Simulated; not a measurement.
# HgBr (Kuzminite): the effect of functional

HgBr (Kuzminite):

```
Hg Br
1.0
    -2.29851    2.29851    5.48486
     2.29851   -2.29851    5.48486
     2.29851    2.29851   -5.48486
Hg Br
2 2
Direct
  0.88400 0.88400 0.00000
  0.11600 0.11600 0.00000
  0.65300 0.65300 0.00000
  0.34700 0.34700 0.00000
```

The cell isn't the ideal one: volume scaled by 0.96.

Alike in all runs:

```yaml
Program: an electronic-structure code
Task: single point
Potentials_or_basis: all-electron LAPW, scalar-relativistic
Cutoff: 309 eV (chosen from the basis error)
Basis_error_allowed: 0.002 eV/atom
k_mesh: 8 × 8 × 8
Occupations: fermi-dirac, width 0.05 eV
Spin: no spin polarisation
```

```csv
functional,gap on the mesh (eV),pressure (GPa),largest force (eV/Å)
LDA,1.96,-0.6,0.10
PBEsol,2.03,1.4,0.12
r2SCAN,?,?,?
```

Task: What does the run with functional r2SCAN give?

Result: gap on the mesh 2.43 eV; pressure 3.0 GPa; largest force 0.18 eV/Å.

Caveats: spin-orbit coupling is left out, which moves the levels of the heavy elements; this functional lacks dispersion, which binds the layers, so the pressure and a relaxed spacing across them are unreliable (some runs).

A k mesh can miss the band edges.

Wall-clock times with 4 atoms in the input: LDA single point, 49 s; PBEsol single point, 51 s; r2SCAN single point, 63 s. They ran on 2 threads of Intel Xeon Platinum 8375C (Ice Lake). The times give a sense of scale, and aren't a controlled comparison. The hosts were shared with other jobs. The program was a development build.
